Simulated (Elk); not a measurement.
An Elk run on YbP with settings drawn from a wide range, so not all are converged; totals and levels move with the basis, and no second program has checked them. These are results of Elk 11.2.3 with local patches, DFT, LDA (von Barth-Hedin), all-electron APW+lo, Dirac cores, scalar-relativistic bands, not measurements. Elk's input is in atomic units.

Command: `OMP_NUM_THREADS=1 elk` The run took about 150 s on 1 thread of a shared machine.

```
tasks
  0
  110
  115
  10
  21

xctype
  5

rgkmax
  5.5

gmaxvr
  10

lmaxapw
  12

lmaxo
  8

lmaxi
  2

nrmtscf
  2.5

nempty
  8

epspot
  1e-07

epsengy
  0.0001

maxscl
  100

swidth
  0.002

stype
  1

lradstp
  4

mixtype
  1

hmaxvr
  4

tforce
  .true.

autolinengy
  .true.

sppath
  './'

avec
  0.00000000000 5.48042496965 5.48042496965
  5.48042496965 0.00000000000 5.48042496965
  5.48042496965 5.48042496965 0.00000000000

atoms
  2
  'Yb.in'
  1
  0.500000000000 0.500000000000 0.500000000000   0.000 0.000 0.000
  'P.in'
  1
  0.000000000000 0.000000000000 0.000000000000   0.000 0.000 0.000

ngridk
  10 10 10

wplot
  120 100 1
  -0.55 0.3

plot1d
  8 30
  0.0000000000 0.0000000000 0.0000000000
  0.5000000000 0.0000000000 0.5000000000
  0.6250000000 0.2500000000 0.6250000000
  0.3750000000 0.3750000000 0.7500000000
  0.0000000000 0.0000000000 0.0000000000
  0.5000000000 0.5000000000 0.5000000000
  0.5000000000 0.2500000000 0.7500000000
  0.5000000000 0.0000000000 0.5000000000
```

Muffin-tin radii in the species files: P 1.87, Yb 2.38 bohr.

Structure from Materials Project entry mp-2390 (possibly hypothetical), not relaxed further.

Semilocal functionals without a Hubbard term describe localised f shells poorly; where the shell is localised, the real material differs.

Spin–orbit coupling is left out, though it moves levels of the heavy atoms by tenths of an eV or more.

Q: What does the run give?

A: It converged; total energy -14409.6776 Ha, charge error 0.0022 e; sphere charges Yb1 67.47, P2 12.32 e; gap none; Yb1 core levels 1s 61112.7, 2s 10347.0, 2p1/2 9871.8, 2p3/2 8825.8, 3s 2330.0, 3p1/2 2119.9, 3p3/2 1898.0, 3d3/2 1539.6, 3d5/2 1491.0, 4s 455.9, 4p1/2 371.0, 4p3/2 320.5, 4d3/2 180.6, 4d5/2 171.4 eV below the Fermi level; 65 SCF iterations.
